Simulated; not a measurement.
The system is TaTi.

```
Ta Ti
1.0
     1.63288   -2.29749    0.00000
     1.63288    2.29749    0.00000
     0.00000    0.00000    4.68413
Ta Ti
1 1
Direct
  0.00000 0.00000 0.00000
  0.50000 0.50000 0.50000
```

The cell comes from a database or a generator and needn't be the stable form of this composition.

* Program: an electronic-structure code
* Task: single point
* Functional: PBEsol
* Potentials or basis: built-in PAW
* Cutoff: 420 eV (not typed: the program's choice for these potentials)
* k mesh: 10 × 10 × 6
* Occupations: fermi-dirac, width 0.05 eV
* Spin: no spin polarisation

On this cell: pressure -4.3 GPa; largest force under 0.003 eV/Å; band gap on the k mesh none (metal or under the smearing width).

The same run follows on a disturbed copy (atoms moved at random, drawn with an rms of 0.05 Å):

```
Ta Ti
1.0
     1.63288   -2.29749    0.00000
     1.63288    2.29749    0.00000
     0.00000    0.00000    4.68413
Ta Ti
1 1
Cartesian
  0.0217 -0.0331 -0.0016
  1.6459 -0.0047 2.3460
```

Task: What does the disturbed cell give?

Result: The energy (extrapolated to zero smearing) moves by +0.0 meV/atom; pressure -4.3 GPa; largest force 0.034 eV/Å; band gap on the k mesh none (metal or under the smearing width).

Forces on the atoms (eV/Å):
```
Ta  -0.032 -0.001  0.010
Ti   0.032  0.001 -0.010
```

Stress tensor (GPa, compression positive):
```
-4.46  0.01 -0.01
 0.01 -3.22  0.00
-0.01  0.00 -5.29
```

Caveats: the PAW data sets come from PBE, with cores solved anew for the run's functional, which leaves a small shift of forces and pressure.

Of two timed runs behind this (PBEsol single point; inputs of 2 atoms), the shorter took 3.1 s of wall time and the longer 17 s, on one thread of Intel Xeon at 2.3 GHz. Launch command: `dft run input.yaml --threads 1 --pin off --max-ram 3584MiB --backend cpu --events-out ev --progress --plain --runs-dir out`. The hosts were shared, so the times are rough. The program was a development build.
